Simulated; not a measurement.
CsMg3: the effect of strain

CsMg3:

```xyz
4
Lattice="3.7901 0.0000 0.0000 0.0000 4.9498 0.0000 0.0000 0.0000 8.4345" Properties=species:S:1:pos:R:3 pbc="T T T"
Cs    1.8951    0.0000    1.1605
Mg    1.8951    2.4749    6.3178
Mg    0.0000    2.4749    3.7886
Mg    0.0000    0.0000    5.6021
```

The cell comes from a database or a generator and needn't be the stable form of this composition.

The cell isn't the ideal one: strained by +1 %.

Alike in all runs:

```yaml
Program: an electronic-structure code
Task: single point
Functional: PBE
Potentials_or_basis: built-in PAW
Cutoff: "420 eV (not typed: the program's choice for these potentials)"
k_mesh: 5 × 5 × 3
Occupations: fermi-dirac, width 0.05 eV
Spin: no spin polarisation
```

```tsv
strain	pressure (GPa)	largest force (eV/Å)
0.01	-0.3	0.08
0.02	-0.5	0.11
0.04	?	?
```

Task: What does the run with strain 0.04 give?

Result: Pressure -1.0 GPa; largest force 0.16 eV/Å.

Timing: 3 timed runs behind this (PBE single point; inputs of 4 atoms) took 3.9 to 5.4 s of wall time each, on 2 threads of Arm Neoverse V1. The hosts were shared, and the program was a development build.
